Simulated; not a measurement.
input.yaml for CaSi2

```yaml
crystal:
  lattice:
    - [4.2222713194, 0.0, 0.0]
    - [-2.1111356597, 3.6565942243, 0.0]
    - [0.0, 0.0, 4.3339762123]
  atoms:
    - { symbol: Ca, position: [0.0, 0.0, 0.0] }
    - { symbol: Si, position: [0.3333333333, 0.6666666667, 0.5] }
    - { symbol: Si, position: [0.6666666667, 0.3333333333, 0.5] }
basis:
  ecutwfc: "18 Ha"
kpoints:
  mp_grid: { grid: [6, 6, 4] }
hamiltonian:
  xc: pbe
scf:
  occupations: { method: gaussian, width: 0.1 }
  eigensolver: { kind: davidson }
  max_iter: 58
output:
  forces: true
  stress: false
  eigenvalues: true
```

Command:

```bash
dft run input.yaml --threads 1 --pin off --max-ram 1331MiB --backend cpu --events-out ev --progress --plain --runs-dir out
```

Output, shortened (HF is the Harris–Foulkes energy, dr2 the density residual in eV):

```text
Pseudopotential: Ca, paw, valence charge 10, recommended cutoff 420 eV (normal)
Pseudopotential: Si, paw, valence charge 4, recommended cutoff 420 eV (normal)
Crystal: 3 atoms, lattice volume = 66.913 Å³
Basis set: ecut = 489.8049 eV, 1653 PW (Γ), exchange–correlation on 64×64×64 points (8 copies of the dense FFT grid, shifted against one another)
Bands: 13, of which v1, the nominal top of the filled ones, is band 9 counted from 1 (8 counted from 0)
Symmetry: 24 space group operations
Space group: P6/mmm (ITA 191), of the structure as read, at distance tolerance 4.1e-5 Å
k-points: 21 of 144
Initial density: superposition of atomic densities, corrected by the library's trained network
SCF iter   1: HF=-3089.360369 eV  Δρ=2.58e-3  dr2=1.41e-2
SCF iter   2: HF=-3089.358413 eV  Δρ=1.72e-3  dr2=6.92e-3
SCF iter   3: HF=-3089.356318 eV  Δρ=2.71e-4  dr2=8.67e-5
eigensolver tolerance schedule calibrated: the retry pair's looser diagonalisation under-reported the residual by θ = 0.23 (0.11/decade); ethr = c·dr2/N_el runs at the constant in force after the calibration composes with the one it found (an armed cap, an earlier calibration), c = 7.8e-2
SCF iter   4: HF=-3089.356317 eV  Δρ=1.39e-4  dr2=3.25e-5
SCF iter   5: HF=-3089.356308 eV  Δρ=4.50e-5  dr2=3.92e-6
SCF iter   6: HF=-3089.356307 eV  Δρ=9.35e-6  dr2=1.71e-7
SCF iter   7: F=-3089.356307 eV  HF=-3089.356307 eV  Δρ=2.81e-6  dr2=7.43e-9
the search or the solves at the SCF's close may have found levels that the self-consistency loop had missed (the run counts none). By its estimate they hold under 1e-12 electrons; where the run keeps them, the occupations were computed again with them
SCF 1 converged in 7 iterations: F = -3089.356307 eV  dr2 = 7.43e-9
  Residual-converged pass: ⟨swp⟩=3.6  max |occ|·‖R‖ = 6.6e-6 eV (tolerance 6.7e-6 eV) dr2=6.89e-9  dr2_onsite=4.74e-10  max |Δocc| = 1.8e-8
SCF converged after 7 iterations
Free energy (F): -3089.356307 eV
E sigma→0 (E₀):  -3089.349661 eV
Entropy (-TS):   -0.013293 eV (-4.431 meV/atom)
Fermi energy:    7.578725 eV
--- Forces (eV/Å), atoms counted from 1 ---
  atom   1  Ca     0.00000000    -0.00000000     0.00000000
  atom   2  Si    -0.00000000     0.00000000     0.00000000
  atom   3  Si     0.00000000    -0.00000000     0.00000000
```

Settings here are deliberately varied, not converged.

Run times: of two timed runs behind this (PBE single point; inputs of 3 atoms), the shorter took 2.5 s of wall time and the longer 4.6 s, on one thread (processor not recorded). The program was a development build.
